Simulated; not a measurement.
SbAs:

```
CELL_PARAMETERS angstrom
2.03271 1.17359 3.71659
-2.03271 1.17359 3.71659
0.00000 -2.34718 3.71659
ATOMIC_POSITIONS crystal
Sb 0.77090 0.77090 0.77090
As 0.22910 0.22910 0.22910
```

The cell is a database's computed one.

| Property | Result |
| --- | --- |
| Program | unnamed code |
| Task | relaxation of cell and atoms |
| Functional | LDA |
| Potentials or basis | built-in PAW |
| Cutoff | 420 eV (not typed: the program's choice for these potentials) |
| k mesh | 8 × 8 × 8 |
| Occupations | fermi-dirac, width 0.05 eV |
| Spin | no spin polarisation |

At the start: volume 26.60 Å³/atom.

Problem. Where does the relaxation end?

Solution. It ends after 8 steps and the volume is 24.51 Å³/atom (-7.9 %); space group R3m (No. 160, to 0.05 Å).

Step by step:
| step | energy change (eV) | largest force (eV/Å) | volume (Å³) |
| --- | --- | --- | --- |
| 1 | 0.0000 | 0.0017 | 53.20 |
| 2 | -0.0291 | 0.0838 | 47.40 |
| 3 | -0.0468 | 0.0242 | 49.40 |
| 4 | -0.0496 | 0.0437 | 49.25 |
| 5 | -0.0501 | 0.0056 | 49.03 |
| 6 | -0.0492 | 0.0055 | 49.03 |
| 7 | -0.0492 | 0.0001 | 49.02 |
| 8 | -0.0492 | 0.0001 | 49.02 |

Final structure:
```
Sb As
1.0
     2.01689    1.16445    3.47843
    -2.01689    1.16445    3.47843
     0.00000   -2.32890    3.47843
Sb As
1 1
Direct
  0.76646 0.76646 0.76646
  0.23354 0.23354 0.23354
```

Caveat: the plane-wave basis is chosen anew once the cell has moved, so the energies of steps on either side of that aren't comparable; the PAW data sets come from PBE, with cores solved anew for the run's functional, which leaves a small shift of forces and pressure.

Cost: the LDA cell relaxation behind this (2 atoms in its input) needed 30 s of wall time on 2 threads of Intel Xeon Platinum 8259CL (Skylake/Cascade Lake), with a peak memory of 0.43 GiB. The command was `dft run input.yaml --threads 2 --pin off --max-ram 5632MiB --backend cpu --events-out ev --progress --plain --runs-dir out`. The host was shared with other jobs. The program was a development build.
